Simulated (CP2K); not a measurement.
A run of CP2K 2026.2 is set up as follows.

File crn_scf.inp:

```
&GLOBAL
  PROJECT crn_scf
  RUN_TYPE ENERGY_FORCE
  PRINT_LEVEL LOW
&END GLOBAL
&FORCE_EVAL
  METHOD QS
  STRESS_TENSOR ANALYTICAL
  &DFT
    BASIS_SET_FILE_NAME BASIS_MOLOPT
    BASIS_SET_FILE_NAME BASIS_MOLOPT_UZH
    POTENTIAL_FILE_NAME GTH_POTENTIALS
    UKS T
    MULTIPLICITY 7
    &MGRID
      CUTOFF 500
      REL_CUTOFF 60
      NGRIDS 5
    &END MGRID
    &QS
      METHOD GPW
      EPS_DEFAULT 1.0E-9
    &END QS
    &KPOINTS
      SCHEME MONKHORST-PACK 8 8 8
      GAMMA_CENTERED T
      SYMMETRY T
      SYMMETRY_BACKEND SPGLIB
    &END KPOINTS
    &SCF
      SCF_GUESS ATOMIC
      EPS_SCF 1.0E-6
      MAX_SCF 150
      ADDED_MOS 20 26
      CHOLESKY OFF
      EPS_EIGVAL 1.0E-7
      &DIAGONALIZATION ON
        ALGORITHM STANDARD
      &END DIAGONALIZATION
      &MIXING ON
        METHOD PULAY_MIXING
        ALPHA 0.4
        BETA 1.5
        NBUFFER 6
      &END MIXING
      &SMEAR ON
        METHOD FERMI_DIRAC
        ELECTRONIC_TEMPERATURE [K] 580.226
      &END SMEAR
    &END SCF
    &XC
      &XC_FUNCTIONAL
        &PBE
          PARAMETRIZATION PBESOL
        &END PBE
      &END XC_FUNCTIONAL
    &END XC
    &PRINT
      &KPOINTS ON
      &END KPOINTS
      &MULLIKEN ON
      &END MULLIKEN
      &MO ON
        ENERGIES T
        OCCUPATION_NUMBERS T
        &EACH
          QS_SCF 0
        &END EACH
        ADD_LAST NUMERIC
      &END MO
      &LOWDIN ON
      &END LOWDIN
      &HIRSHFELD ON
        SHAPE_FUNCTION DENSITY
      &END HIRSHFELD
    &END PRINT
  &END DFT
  &SUBSYS
    &CELL
      A 6.2221386600 0.0000000000 0.0000000000
      B 1.5555346650 2.6942650727 0.0000000000
      C 1.5555346650 0.8980883576 2.5401774710
      PERIODIC XYZ
    &END CELL
    &COORD
      Cr  4.6666039950 2.6942650727 1.9051331032
      Cr  7.7776733250 2.6942650727 1.9051331032
      N   0.0000000000 0.0000000000 0.0000000000
      N   3.1110693300 0.0000000000 0.0000000000
    &END COORD
    &KIND Cr
      BASIS_SET DZVP-MOLOPT-SR-GTH-q14
      POTENTIAL GTH-PBE-q14
      MAGNETIZATION 3.0
    &END KIND
    &KIND N
      BASIS_SET DZVP-MOLOPT-PBE-GTH-q5
      POTENTIAL GTH-PBE-q5
      POTENTIAL_FILE_NAME POTENTIAL_UZH
    &END KIND
    &PRINT
      &ATOMIC_COORDINATES ON
      &END ATOMIC_COORDINATES
      &CELL ON
      &END CELL
      &SYMMETRY ON
      &END SYMMETRY
    &END PRINT
  &END SUBSYS
  &PRINT
    &FORCES ON
    &END FORCES
    &STRESS_TENSOR ON
    &END STRESS_TENSOR
  &END PRINT
&END FORCE_EVAL
```

Potentials or basis: GTH_POTENTIALS Cr GTH-PBE-q14; POTENTIAL_UZH N GTH-PBE-q5; DZVP-MOLOPT-SR-GTH, DZVP-MOLOPT-PBE-GTH basis.

Launch:

```bash
$ OMP_NUM_THREADS=1 cp2k.psmp -i crn_scf.inp -o crn_scf.out
```

**Question.** What does it give for the Mulliken charges?

**Answer.** Cr +0.26; N -0.26 e.

**Question.** Predict the pressure.

**Answer.** -7.4 GPa.

Caveat: the potentials were made for another functional, which shifts forces and pressure; the basis of atomic orbitals isn't converged, which shifts pressures, moduli and gaps.

Cost: the PBEsol single point behind this (4 atoms in its input) needed 7.4 min of wall time on one thread of Arm Neoverse V2. The host was shared, so the time is rough.
